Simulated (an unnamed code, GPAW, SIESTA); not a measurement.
## One calculation of YSb, 3 ways

```
CELL_PARAMETERS angstrom
0.00000 3.09500 3.09500
3.09500 0.00000 3.09500
3.09500 3.09500 0.00000
ATOMIC_POSITIONS crystal
Sb 0.00000 0.00000 0.00000
Y 0.50000 0.50000 0.50000
```

Alike in all runs: task band structure; functional BLYP; k mesh 8 × 8 × 8; occupations fermi-dirac, width 0.05 eV; no spin polarisation; no spin-orbit coupling. Pressure is positive in compression and, in plane waves, holds the error of the finite cutoff.

```csv
program and potentials,plane-wave cutoff (eV),notes,pressure (GPa)
"GPAW, PAW data sets generated for this functional",600,-,3.23
"SIESTA, files PseudoDojo sr-pbe-0.4.1-standard, DZP (energy shift 0.003 Ry; two zetas on semicore shells)",-,atomic basis; potentials made for PBE,3.42
"unnamed code, all-electron LAPW, scalar-relativistic",-,-,3.50
```

The pressure spans 3.23 (GPAW, PAW data sets generated for this functional) to 3.50 GPa (unnamed code, all-electron LAPW, scalar-relativistic), with all-electron results at 3.50. Rows in atomic bases carry the error of their basis and grid, which can be large.

Differences between rows come from potentials, basis sets and numerical settings, since the functional is the same but for its coding. Runs on potential files found faulty are left out.

Wall times with 2 atoms in the input: BLYP band structure in the unnamed code, 8.8 s on one thread of Arm Neoverse V2. Time covers all that its run computed. The hosts were shared with other jobs. The unnamed code was a development build.
